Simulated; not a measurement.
Runs of the program on CrPdO2. Symmetry: R-3m, No. 166, trigonal system. The conventional cell has a = 2.944 Å, b = 2.944 Å, c = 18.058 Å, α = 90.00°, β = 90.00°, γ = 120.00°. Around Pd (site symmetry -3m) lie 2 O at 2.01 Å. Around Cr (site symmetry -3m) lie 6 O at 1.97 Å. O (site symmetry 3m) has 3 Cr at 1.97 Å and 1 Pd at 2.01 Å as nearest neighbours. The cell is a database's computed one.

```csv
level,gap on the mesh (eV),pressure (GPa),moment (μB),relaxed volume (Å³/atom)
PBEsol+D4,none,0.0,2.79,11.10
revPBE+D3(BJ),-,0.0,2.81,11.25
PBEsol+D3(BJ),none,0.0,(a),(b)
RPBE+D4,-,0.0,2.81,11.25
RPBE+D3(BJ),-,0.0,2.80,10.55
PBE+D4,-,0.0,2.80,11.25
```

Alike in all rows: task relaxation of cell and atoms; potentials or basis built-in PAW; spin collinear, ferromagnetic start; cell relaxed; k mesh 10 × 10 × 10; cutoff (eV) 420; smearing fermi-dirac 0.05 eV.

Estimate the missing entries.

(a) 2.77; (b) 10.82.

Caveats: the plane-wave basis is chosen anew once the cell has moved, so the energies of steps on either side of that aren't comparable; a cell with one magnetic atom can't hold antiferromagnetic order, which such compounds often take; the PAW data sets come from PBE, with cores solved anew for the run's functional, which leaves a small shift of forces and pressure (some runs); semilocal functionals often make such compounds metallic where correlation or magnetic order opens a gap, which also shifts bond lengths (some runs); pairwise dispersion overbinds metals, which lowers pressure and volume (some runs).

A k mesh can miss the band edges, and the runs leave out spin-orbit coupling on Pd.

A gap of «none» marks a metal or a gap under the smearing width.

Wall-clock times with 4 atoms in the input: PBE+D4 cell relaxation, 15 s; PBEsol+D3(BJ) cell relaxation, 20 s; revPBE+D3(BJ) cell relaxation, 50 s; RPBE+D3(BJ) cell relaxation, 55 s; PBEsol+D4 cell relaxation, 71 s; RPBE+D4 cell relaxation, 2.4 min. They ran on 2 threads of AMD EPYC 9R45 (Zen 5) or Intel Xeon Platinum 8375C (Ice Lake). The times give a sense of scale, and aren't a controlled comparison. The hosts were shared, and the program was a development build.
